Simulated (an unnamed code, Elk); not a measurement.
PbS: computed DOS

```cif
data_structure
_symmetry_space_group_name_H-M 'C2/m'
_symmetry_Int_Tables_number 12
_cell_length_a 5.8810
_cell_length_b 5.8000
_cell_length_c 11.7590
_cell_angle_alpha 90.000
_cell_angle_beta 95.270
_cell_angle_gamma 90.000
_cell_volume 399.40
loop_
_atom_site_label
_atom_site_type_symbol
_atom_site_symmetry_multiplicity
_atom_site_Wyckoff_symbol
_atom_site_fract_x
_atom_site_fract_y
_atom_site_fract_z
_atom_site_occupancy
Pb1 Pb 4 i 0.27560 0.50000 0.63638 1
S1 S 4 i 0.76840 0.50000 0.59860 1
```

The runs use the primitive cell with vectors (2.941, -2.900, 0.000), (2.941, 2.900, 0.000), (-1.080, 0.000, 11.709) Å, to which the k mesh refers.

The cell is COD entry 2106944, as deposited and not checked against the literature; nothing was relaxed.

No spin–orbit coupling, which matters for the heavy atoms here.

Theory: DFT, PBE, all-electron APW+lo, Dirac cores, scalar-relativistic bands (Elk 11.2.3 with local patches).

Numerical set-up: a Γ-centred 6×6×2 k mesh, Fermi–Dirac smearing of 0.0272 eV, R·Kmax = 8 on the mean sphere radius, lmax = 10, no spin polarisation; local orbitals for empty d or f shells were added to the species files; the unnamed code's LAPW agrees with Elk's plain run of this crystal within 0.15 eV in the gap (where the two part, Elk's levels and gaps are left out).

(1) Which of the resolved shells contributes most in the top eV of the valence band?

(2) Tabulate the density of states.

## Answers

(1) S p, with 48 % of all states there; Pb s follows with 8 %.

(2) States per eV and cell, averaged over 0.4 eV, from -5.9 to 3.9 eV, with energies (bin centres) from the valence-band top; empty bins are left out. The partial columns, the largest 5 alone, are parts inside the muffin-tin spheres by angular momentum, or the part between the spheres (interstitial), summed over atoms of an element.
```
E (eV)  total  interstitial   S p  Pb p  Pb s   S s
  -5.8   0.37          0.08  0.01  0.00  0.20  0.07
  -5.4   0.07          0.01  0.00  0.00  0.04  0.01
  -4.3   0.09          0.05  0.03  0.01  0.00  0.00
  -3.9   0.68          0.35  0.22  0.09  0.01  0.00
  -3.5   1.04          0.52  0.36  0.14  0.01  0.00
  -3.1   2.25          1.10  0.81  0.28  0.02  0.01
  -2.8   3.24          1.54  1.21  0.40  0.04  0.01
  -2.4   3.80          1.73  1.49  0.44  0.07  0.01
  -2.0   3.65          1.59  1.52  0.38  0.07  0.02
  -1.6   3.60          1.49  1.60  0.32  0.10  0.02
  -1.2   4.32          1.69  2.09  0.31  0.14  0.01
  -0.8   4.01          1.50  1.89  0.26  0.25  0.02
  -0.4   3.06          1.08  1.46  0.17  0.26  0.02
  -0.1   1.39          0.46  0.71  0.06  0.12  0.01
   0.3   0.01          0.00  0.00  0.00  0.00  0.00
   1.1   0.05          0.03  0.00  0.01  0.00  0.00
   1.5   0.55          0.37  0.02  0.13  0.02  0.01
   1.9   1.84          1.10  0.07  0.50  0.04  0.07
   2.3   2.36          1.32  0.15  0.66  0.04  0.12
   2.6   1.69          0.93  0.16  0.47  0.02  0.07
   3.0   3.04          1.60  0.29  0.92  0.02  0.09
   3.4   4.75          2.49  0.55  1.40  0.05  0.08
   3.8   3.50          1.87  0.49  0.91  0.07  0.04
```

Wall time of the runs with 4 atoms in the input: unnamed code, 5.1 min. They ran on one thread of Arm Neoverse V2. The hosts were shared with other jobs. The unnamed code was a development build.
